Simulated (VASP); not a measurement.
A run of VASP 6.6.1 is set up as follows.

INCAR

```
SYSTEM = SrO
PREC = Accurate
ENCUT = 520
EDIFF = 1E-7
ISMEAR = -1
SIGMA = 0.05
LREAL = .FALSE.
LASPH = .TRUE.
NELM = 60
ALGO = Normal
ISIF = 2
LWAVE = .FALSE.
LCHARG = .TRUE.
GGA = PE
LELF = .TRUE.
LVHAR = .TRUE.
NBANDS = 15
```

Contents of KPOINTS:

```
regular mesh
0
G
  9 9 9
  0 0 0
```

File POSCAR:

```
SrO
1.0
    0.0000000000      2.5663000000      2.5663000000
    2.5663000000      0.0000000000      2.5663000000
    2.5663000000      2.5663000000      0.0000000000
Sr O
1 1
Direct
    0.4980420000      0.4967900000      0.5061100000
    0.0223730000     -0.0020820000     -0.0049030000
```

Potentials or basis: VASP PAW PBE potentials, release 64 (Sr_sv, O).

Command:

```console
$ cat potpaw_PBE.64/Sr_sv/POTCAR potpaw_PBE.64/O/POTCAR > POTCAR
$ mpirun -np 1 vasp_std > vasp.out
```

Estimate the pressure.

4.1 GPa.

Estimate the band gap on the k mesh.

3.35 eV, indirect (least direct gap 3.43 eV).

Forces on the atoms (eV/Å):
```
Sr  -0.059  0.081  0.159
O    0.059 -0.081 -0.159
```

Caveat: an odd mesh through Γ misses points on the zone boundary, where band edges often lie.

The PBE single point behind this (2 atoms in its input) took 2.3 min of wall time on one MPI rank of Intel Xeon Platinum 8488C (Sapphire Rapids). The host was shared with other jobs.
